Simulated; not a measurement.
Runs of the program on AlRh. The structure is cubic, space group Pm-3m (No. 221). Conventional cell: a = 2.977 Å, b = 2.977 Å, c = 2.977 Å, α = 90.00°, β = 90.00°, γ = 90.00°. Rh (site symmetry m-3m) has 8 Al at 2.58 Å as nearest neighbours. Al (site symmetry m-3m) has 8 Rh at 2.58 Å as nearest neighbours. The cell comes from a database or a generator and needn't be the stable form of this composition.

```csv
task,level,spin,cell,k mesh,points for each segment of the path,gap on the mesh (eV),pressure (GPa),relaxed volume (Å³/atom)
relaxation of cell and atoms,HSE03,off,relaxed,5 × 5 × 5,-,none,0.0,13.10
single point,PBEsol0,off,as given,5 × 5 × 5,-,none,-6.0,-
relaxation of cell and atoms,HSE06,off,relaxed,5 × 5 × 5,-,-,0.0,13.06
band structure,HSE03,off,as given,5 × 5 × 5,4,none,(a),-
single point,PBE0,"SOC, no magnetisation",as given,4 × 4 × 4,-,none,0.0,-
```

Alike in all rows: potentials or basis built-in PAW; cutoff (eV) 420; smearing fermi-dirac 0.05 eV; the mesh is coarse, so values aren't converged.

Question: Estimate the missing entries.

Answer: (a) -1.6.

Caveats: all runs use coarse meshes; the PAW data sets come from PBE, with cores solved anew for the run's functional, which leaves a small shift of forces and pressure; the thresholds are loose for stress (some runs); the plane-wave basis is chosen anew once the cell has moved, so the energies of steps on either side of that aren't comparable (some runs).

A k mesh can miss the band edges, and rows without SOC leave out spin-orbit coupling on Rh.

A gap of «none» marks a metal or a gap under the smearing width.

Time and hardware: 5 timed runs behind this (inputs of 2 atoms) took 5.7 to 36 s of wall time each (median 18 s), on 2 threads of AMD EPYC 7R13 (Zen 3) or Intel Xeon at 2.7 GHz, plus one NVIDIA H100 GPU for 4 of the runs. For example: PBEsol0 single point, 5.7 s on one NVIDIA H100 GPU, with 2 threads; HSE06 cell relaxation, 36 s on 2 threads. Each time covers all that its run computed. The hosts were shared, and the program was a development build.
